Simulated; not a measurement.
Two runs on YOF

The geometry is COD entry 2106385, unchecked; take it as a test cell.

First run: DFT, PBE, all-electron LAPW, scalar-relativistic.

Command: `dft run input.yaml --threads 2 --pin off --max-ram 6144MiB --backend cpu --events-out ev --progress --plain --runs-dir out` The run took 60 s on 2 threads of AMD EPYC 7R13 Processor (Zen 3), with other jobs on the host, peak memory 0.89 GiB.

```yaml
crystal:
  lattice:
    - [1.8985003338, 1.0960996788, 6.29667]
    - [-1.8985003338, 1.0960996788, 6.29667]
    - [0.0, -2.1921993576, 6.29667]
  atoms:
    - { symbol: "Y", position: [0.2412, 0.2412, 0.2412] }
    - { symbol: "Y", position: [0.7588, 0.7588, 0.7588] }
    - { symbol: O, position: [0.117, 0.117, 0.117] }
    - { symbol: O, position: [0.883, 0.883, 0.883] }
    - { symbol: F, position: [0.372, 0.372, 0.372] }
    - { symbol: F, position: [0.628, 0.628, 0.628] }
kpoints:
  mp_grid: { grid: [8, 8, 8] }
  band_path:
    path:
      - [0.0, 0.0, 0.0]
      - [0.5, 0.5, 0.5]
      - [0.8131316771, 0.1868683229, 0.5]
      - [0.5, -0.1868683229, 0.1868683229]
      - [0.5, 0.0, 0.0]
      - [0.0, 0.0, 0.0]
      - [0.3434341614, -0.3434341614, 0.0]
      - [0.6565658386, 0.0, 0.3434341614]
      - [0.5, 0.0, 0.5]
    npoints: 14
scf:
  occupations: { method: fermi_dirac, width: 0.01 }
hamiltonian:
  xc: pbe
  pseudopotentials: { kind: all_electron, lapw: { basis_error: 0.001 } }
output:
  forces: true
  stress: true
  eigenvalues: true
  populations: true
  dos: { projected: true, de: 0.2, e_range: [-14, 8] }
```

Result: converged; pressure 3.34 GPa; largest force 0.999 eV/Å; gap on the k mesh 5.00 eV; 11 SCF iterations.

A second run of a changed input logged this at its end:

```
  site symbol       q [e]
     0      Y     37.1273
     1      Y     37.1273
     2      O      7.9060
     3      O      7.9060
     4      F      8.9477
     5      F      8.9477
  spilling = 0.000353 (of n_electrons = 108.000000)
```

Q: What was wrong with the input?

A: A charge that the system can't hold, by this change (others could give a like log):
```diff
@@ -27,4 +27,5 @@
 scf:
   occupations: { method: fermi_dirac, width: 0.01 }
+  max_iter: 75
 hamiltonian:
   xc: pbe
@@ -35,4 +36,4 @@
   eigenvalues: true
   populations: true
-  dos: { projected: true, de: 0.2, e_range: [-14, 8] }
+total_charge: 4
```
